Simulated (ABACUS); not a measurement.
The system is SiC (Moissanite 3C).

```
Si C
1.0
     0.00000    2.17900    2.17900
     2.17900    0.00000    2.17900
     2.17900    2.17900    0.00000
Si C
1 1
Direct
  0.00000 0.00000 0.00000
  0.75000 0.75000 0.75000
```

Base run:

| Quantity | Value |
| --- | --- |
| Program | ABACUS 3.10.1 |
| Functional | M06-L |
| Potentials or basis | SG15 ONCV 1.2 PBE |
| Cutoff | 1293 eV |
| Density cutoff | 5170 eV |
| Basis | plane waves |
| k mesh | 6 × 6 × 6 |
| Occupations | fermi-dirac, width 0.05 eV |
| Spin | no spin polarisation |

Its results: band gap on the k mesh 1.70 eV, indirect (least direct gap 4.89 eV); pressure -2.2 GPa.

Problem. The run is repeated on the same cell with these changes: functional from M06-L to SCAN. What comes out?

Solution. Band gap on the k mesh 1.69 eV, indirect (least direct gap 5.04 eV); pressure 1.3 GPa.

Caveats: the potentials were made for another functional, which shifts forces and pressure.

A k mesh can miss the band edges.

Wall times with 2 atoms in the input: SCAN band structure, 11 s on 4 MPI ranks of Intel Xeon Platinum 8375C (Ice Lake); M06-L band structure, 20 s on 4 MPI ranks of AMD EPYC 7R43 (Zen 3). The times give a sense of scale, and aren't a controlled comparison. The hosts were shared with other jobs.
